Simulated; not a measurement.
## Stress against strain in CuCl

```
CELL_PARAMETERS angstrom
0.00000 2.71010 2.71010
2.71010 0.00000 2.71010
2.71010 2.71010 0.00000
ATOMIC_POSITIONS crystal
Cu 0.00000 0.00000 0.00000
Cl 0.75000 0.75000 0.75000
```

Atom numbers follow the list: Cu1, Cl2.

The cell comes from COD entry 9013925, which wasn't checked; take it as a given geometry.

These are results of DFT, LDA, all-electron LAPW, scalar-relativistic, not measurements.

Settings: a Γ-centred 13×13×13 k mesh, Fermi–Dirac smearing of 0.05 eV, basis error target 0.25 meV/atom, no spin polarisation.

The strain is applied along the Cartesian axes of the cell as listed (the other components stay zero). Fractional coordinates are held (clamped ions).

σ is the change of stress from the unstrained cell, whose pressure is -6.57 GPa (positive in compression); in σ tension is positive, so slopes are stress–strain coefficients at that pressure.

Only quantities that a quadratic follows smoothly over the whole series are listed; rougher ones are left out.

```tsv
εzz	σzz (GPa)	σxx (GPa)
-0.0200	-1.08	-0.69
-0.0100	-0.53	-0.33
0.0000	0.00	0.00
0.0200	1.00	0.58
```

Fit the series and read off the stiffness at zero strain.

Least-squares fits y = p0 + p1 x + p2 x² to the rows give σzz (GPa): p1 = 52, p2 = -100; σxx (GPa): p1 = 31.7, p2 = -140. So C11 = 52 GPa and C12 = 32 GPa, which gives B = (C11 + 2 C12)/3 = 39 GPa.

One run, at εzz = 0.0100, is withheld. Predict its row.

The fits give 0.51, 0.30; the run gave 0.51, 0.30.

Timing: 5 timed runs behind this (inputs of 2 atoms) took 38 to 42 s of wall time each (median 40 s), on one thread of Arm Neoverse V2 or Intel Xeon 6975P-C (Granite Rapids). Launch command: `dft run input.yaml --threads 1 --pin off --max-ram 3072MiB --backend cpu --events-out ev --progress --plain --runs-dir out`. The hosts were shared, and the program was a development build.
